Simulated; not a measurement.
**BaGa₂H₂: a bulk modulus from differences**

The cell was found by a structure search, and a cell as deposited in COD relaxes into it.

All numbers below come from an electronic-structure code, DFT PBE, scalar-relativistic, plane waves, PAW. The final run on the 5-atom cell used 420 eV, a Γ-centred 12×12×6 mesh, 0.10 eV smearing and no spin polarisation.

```
Ba Ga H
1.0
     4.55250    0.00000    0.00000
    -2.27625    3.94258    0.00000
     0.00000    0.00000    4.94280
Ba Ga H
1 2 2
Direct
  0.00000 0.00000 0.50000
  0.66667 0.33333 0.02988
  0.33333 0.66667 0.97012
  0.66667 0.33333 0.37402
  0.33333 0.66667 0.62598
```

The cell was set to several volumes, with shape and atoms relaxed at each where symmetry leaves them free. Pressure is positive in compression, and energies count from the lowest row. No row has a gap on its mesh.

```tsv
row	V (Å³/atom)	P (GPa)	ΔE (meV/atom)
1	15.614	6.40	38.5
2	16.146	?	?
3	16.679	2.74	8.7
4	17.211	1.28	2.1
5	17.743	0.03	0.0
6	18.276	-1.05	1.7
7	18.808	-1.97	6.8
8	19.518	-2.99	17.9
```

Problem. Find B = −V·ΔP/ΔV from rows 4 and 6 and from rows 1 and 3, and from the two its slope B′ and its value B0 at zero pressure.

Solution. Rows 4 and 6 give −(17.211 + 18.276)/2 × (-1.05 − (1.28))/(18.276 − 17.211) = 38.8 GPa at a mean pressure of 0.11 GPa. Rows 1 and 3 give −(15.614 + 16.679)/2 × (2.74 − (6.40))/(16.679 − 15.614) = 55.5 GPa at a mean pressure of 4.57 GPa. So B′ = (55.5 − 38.8)/(4.57 − (0.11)) = 3.74 and B0 = 38.8 − 3.74 × (0.11) = 38.4 GPa. A third-order Birch–Murnaghan fit to all the energies gives B0 = 38.4 GPa and B′ = 4.1.

Problem. Estimate the pressure and energy of row 2.

Solution. From row 5, V0 = 17.743 × (1 + (0.03)/38.4) = 17.757 Å³/atom. Murnaghan's form P = (B0/B′)·[(V0/V)^B′ − 1] gives (38.4/3.74) × [(17.757/16.146)^3.74 − 1] = 4.39 GPa; the computed pressure is 4.43 GPa, so the estimate is off by -0.04 GPa. The work of compression from row 3, with the mean of the two pressures, gives ΔE = 8.7 + (4.39 + 2.74)/2 × (16.679 − 16.146)/160.2 × 1000 = 20.6 meV/atom (1 eV/Å³ = 160.2 GPa); the computed value is 20.6 meV/atom.

All volumes keep the k mesh of the relaxed cell. A later test with randomly moved atoms came back to the same energy, though modes that don't fit the test's cell weren't probed.

Wall-clock times with 5 atoms in the input, where recorded: PBE fixed-volume relaxation (7 runs), 42 to 61 s each; PBE cell relaxation (4 runs), 43 to 63 s each. They ran on one thread of Arm Neoverse V2. Launch command: `dft run input.yaml --threads 1 --pin off --max-ram 2560MiB --backend cpu --events-out ev --progress --plain --runs-dir out`. The times give a sense of scale, and aren't a controlled comparison. The hosts were shared with other jobs. The program was a development build.
